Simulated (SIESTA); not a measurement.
Slab: MoSeS, a slab with vacuum.

```
CELL_PARAMETERS angstrom
3.25020 0.00000 0.00000
-1.62510 2.81475 0.00000
0.00000 0.00000 35.59536
ATOMIC_POSITIONS crystal
Mo 0.33333 0.66667 0.65678
Mo 0.33333 0.66667 0.28219
Mo 0.00000 0.00000 0.46970
Mo 0.00000 0.00000 0.09426
Se 0.00000 0.00000 0.60962
Se 0.00000 0.00000 0.23500
Se 0.00000 0.00000 0.70390
Se 0.00000 0.00000 0.32934
S 0.33333 0.66667 0.51274
S 0.33333 0.66667 0.13730
S 0.33333 0.66667 0.42667
S 0.33333 0.66667 0.05125
```

Below is the output of SIESTA 5.4.2 for this cell. Logs are shortened: lines on timing, memory, paths and dates and some standing lists are left out, and cuts for length are marked.

```text
Version         : 5.4.2

[... 6 lines left out ...]
 NOTE: Please see the manual for full details and compatibility measures.

reinit: Reading from file MoSeS.fdf

reinit: -----------------------------------------------------------------------
reinit: System Name: MoSeS
reinit: -----------------------------------------------------------------------
reinit: System Label: MoSeS
reinit: -----------------------------------------------------------------------

initatom: Reading input for the pseudopotentials and atomic orbitals ----------
Species number:   1 Atomic number:   42 Label: Mo
Species number:   2 Atomic number:   34 Label: Se
Species number:   3 Atomic number:   16 Label: S

Ground state valence configuration (from tables):   5s01  5p00  4d05  4f00
Ground state valence configuration (from tables):   4s02  4p04  4d00  4f00
Ground state valence configuration (from tables):   3s02  3p04  3d00  4f00

---- Processing specs for species: Mo
Reading pseudopotential information in PSML from:
  Mo.psml
PSML file version: 1.1
Using libxc ids:  116 133
GGA--PBEsol XC_GGA_X_PBE_SOL--XC_GGA_C_PBE_SOL ps
Semicore shell(s) with  8 electrons included in the valence for Mo

---- Processing specs for species: Se
Reading pseudopotential information in PSML from:
  Se.psml
PSML file version: 1.1
Using libxc ids:  116 133
GGA--PBEsol XC_GGA_X_PBE_SOL--XC_GGA_C_PBE_SOL ps
Semicore shell(s) with 10 electrons included in the valence for Se

---- Processing specs for species: S
Reading pseudopotential information in PSML from:
  S.psml
PSML file version: 1.1
Using libxc ids:  116 133
GGA--PBEsol XC_GGA_X_PBE_SOL--XC_GGA_C_PBE_SOL ps

---- Pseudopotential check for Mo

Pseudized shells:
4s( 2.00) rc: 1.45
4p( 6.00) rc: 1.45
4d( 5.00) rc: 1.35
Valence configuration for ps generation: 4s:4p:4d:5s: Total charge:  14.000000
Semicore shell(s): 4s 4p

---- Pseudopotential check for Se

Pseudized shells:
4s( 2.00) rc: 1.80
[... 874 lines left out ...]

siesta: Cell volume =        325.644484 Ang**3

siesta: Pressure (static):
siesta:                Solid            Molecule  Units
siesta:           0.00002767         -0.00002274  Ry/Bohr**3
siesta:           0.00254050         -0.00208746  eV/Ang**3
siesta:           4.07033036         -3.34447455  kBar

Basis Enthalpy Calculation:
    Basis Pressure for species 1(Mo) :      0.2000000 GPa
    Basis Pressure for species 2(Se) :      0.2000000 GPa
    Basis Pressure for species 3(S) :      0.2000000 GPa

    Orbital volume contribution        =          11.673678 eV
    (Free)E + p_basis*V_orbitals       =      -22023.462486 eV
    (Free)Eharris+ p_basis*V_orbitals  =      -22023.462486 eV

mulliken: Atomic and Orbital Populations:

Species: Mo
Atom  Qatom  Qorb
               4s      4s      5s      5s      4py     4pz     4px     4py
               4pz     4px     5py     5pz     5px     4dxy    4dyz    4dz2
               4dxz    4dx2-y2 4dxy    4dyz    4dz2    4dxz    4dx2-y2
   1 13.780   1.882   0.051  -0.180   0.580   1.905   1.914   1.905   0.092
              0.088   0.092   0.118   0.192   0.118   1.147   0.897   1.311

              0.897   1.147  -0.132   0.035  -0.184   0.035  -0.132
   2 13.722   1.878   0.052  -0.184   0.579   1.903   1.909   1.903   0.092
              0.088   0.092   0.117   0.178   0.117   1.132   0.886   1.299
[... 5 lines left out ...]
              0.535   0.965  -0.003   0.300   0.087   0.300  -0.003
   4 13.692   1.905   0.043   0.014   0.447   1.909   1.908   1.909   0.086
              0.093   0.086   0.191   0.251   0.191   0.964   0.541   0.958

              0.541   0.964  -0.001   0.299   0.093   0.299  -0.001

Species: Se
Atom  Qatom  Qorb
               4s      4s      4py     4pz     4px     4py     4pz     4px
               3dxy    3dyz    3dz2    3dxz    3dx2-y2 3dxy    3dyz    3dz2
               3dxz    3dx2-y2 4dxy    4dyz    4dz2    4dxz    4dx2-y2
   5 16.150   1.832   0.037   1.342   1.450   1.342  -0.047   0.008  -0.047
              2.000   1.999   2.001   1.999   2.000   0.002   0.003   0.002

              0.003   0.002   0.047   0.038   0.049   0.038   0.047
   6 16.130   1.831   0.038   1.337   1.445   1.337  -0.045   0.010  -0.045
              2.000   1.999   2.001   1.999   2.000   0.002   0.003   0.002
[... 5 lines left out ...]
              0.003   0.002   0.045   0.031   0.020   0.031   0.045
   8 16.133   1.833   0.037   1.337   1.439   1.337  -0.045   0.015  -0.045
              2.000   1.999   2.001   1.999   2.000   0.002   0.003   0.002

              0.003   0.002   0.047   0.037   0.043   0.037   0.047

Species: S
Atom  Qatom  Qorb
               3s      3s      3py     3pz     3px     3py     3pz     3px
               3Pdxy   3Pdyz   3Pdz2   3Pdxz   3Pdx2-y2
   9  6.190   1.870   0.002   1.228   1.436   1.228   0.081   0.045   0.081
              0.044   0.041   0.048   0.041   0.044
  10  6.195   1.870   0.002   1.233   1.443   1.233   0.078   0.041   0.078
              0.044   0.041   0.048   0.041   0.044
  11  6.189   1.870   0.002   1.228   1.436   1.228   0.081   0.045   0.081
              0.044   0.041   0.048   0.041   0.044
  12  6.121   1.755   0.061   1.213   1.465   1.213   0.090   0.023   0.090
              0.044   0.039   0.045   0.039   0.044

mulliken: Qtot =      144.000

Mulliken Atomic Populations:
Atom #   charge [q] valence [e]  Species
     1     0.220282   13.779718  Mo
     2     0.278182   13.721818  Mo
     3     0.363154   13.636846  Mo
     4     0.307890   13.692110  Mo
     5    -0.150207   16.150207  Se
     6    -0.129903   16.129903  Se
     7    -0.062119   16.062119  Se
     8    -0.132848   16.132848  Se
     9    -0.189517    6.189517  S
    10    -0.195167    6.195167  S
    11    -0.189049    6.189049  S
    12    -0.120700    6.120700  S
 Total    -0.000000

siesta: Electric dipole (a.u.)  =   -0.000000    0.000000    0.022632
siesta: Electric dipole (Debye) =   -0.000000    0.000000    0.057524

Job completed
```

Task: What input gives this log?

Result: Band structure with PBEsol, no spin polarisation. The files as run (others can give the same):

MoSeS.fdf
```
SystemName                      MoSeS
SystemLabel                     MoSeS
NumberOfSpecies                 3
NumberOfAtoms                   12
%block ChemicalSpeciesLabel
  1  42 Mo
  2  34 Se
  3  16 S
%endblock ChemicalSpeciesLabel

LatticeConstant                 1.0 Ang
%block LatticeVectors
     3.2501982468     0.0000000000     0.0000000000
    -1.6250991234     2.8147542490     0.0000000000
     0.0000000000     0.0000000000    35.5953601401
%endblock LatticeVectors
AtomicCoordinatesFormat         Fractional
%block AtomicCoordinatesAndAtomicSpecies
     0.3333333333     0.6666666667     0.6567763100  1  Mo
     0.3333333333     0.6666666667     0.2821903700  1  Mo
     0.0000000000     0.0000000000     0.4697038800  1  Mo
     0.0000000000     0.0000000000     0.0942613900  1  Mo
     0.0000000000     0.0000000000     0.6096192400  2  Se
     0.0000000000     0.0000000000     0.2350036900  2  Se
     0.0000000000     0.0000000000     0.7038967400  2  Se
     0.0000000000     0.0000000000     0.3293415100  2  Se
     0.3333333333     0.6666666667     0.5127414100  3  S
     0.3333333333     0.6666666667     0.1372961000  3  S
     0.3333333333     0.6666666667     0.4266689400  3  S
     0.3333333333     0.6666666667     0.0512504400  3  S
%endblock AtomicCoordinatesAndAtomicSpecies

%block kgrid.MonkhorstPack
    9   0   0  0.0
    0   9   0  0.0
    0   0   1  0.0
%endblock kgrid.MonkhorstPack
XC.Functional                   GGA
XC.Authors                      PBEsol
PAO.BasisSize                   DZP
PAO.EnergyShift                 0.003 Ry
Mesh.Cutoff                     800 Ry
OccupationFunction              FD
ElectronicTemperature           0.05 eV
MaxSCFIterations                120
SCF.MustConverge                false
SCF.Mixer.Method                Pulay
SCF.Mixer.Weight                0.25
SCF.Mixer.History               8
SCF.DM.Tolerance                5.0e-05
SCF.H.Tolerance                 1.0e-03 eV
WriteForces                     true
Charge.Mulliken                 end
BandLinesScale                  ReciprocalLatticeVectors
%block BandLines
    1    0.000000   0.000000   0.000000  \Gamma
   14    0.500000   0.000000   0.000000  M
    8    0.333333   0.333333   0.000000  K
   16    0.000000   0.000000   0.000000  \Gamma
    2    0.000000   0.000000   0.500000  A
   14    0.500000   0.000000   0.500000  L
    8    0.333333   0.333333   0.500000  H
   16    0.000000   0.000000   0.500000  A
    1    0.500000   0.000000   0.500000  L
    2    0.500000   0.000000   0.000000  M
    1    0.333333   0.333333   0.000000  K
    2    0.333333   0.333333   0.500000  H
%endblock BandLines
%block PAO.Basis
  Mo 5
  n=4 0 2
    3.234 0.000
  n=5 0 2
    8.897 0.000
  n=4 1 2
    3.729 0.000
  n=5 1 1
    8.897
  n=4 2 2
    6.735 0.000
  Se 4
  n=4 0 2
    5.129 0.000
  n=4 1 2
    6.708 0.000
  n=3 2 2
    2.662 0.000
  n=4 2 1
    6.708
%endblock PAO.Basis
```

Potentials or basis: PseudoDojo 0.4 standard (PBEsol files), DZP (energy shift 0.003 Ry; two zetas on semicore shells).
Launch:
```console
$ siesta MoSeS.fdf > MoSeS.out 2>&1
```

Caveat: the basis of atomic orbitals isn't converged, which shifts pressures, moduli and gaps.

Timing: the PBEsol band structure behind this (12 atoms in its input) took 4.8 min of wall time on one thread of Intel Xeon 6975P-C (Granite Rapids). The host was shared, so the time is rough.
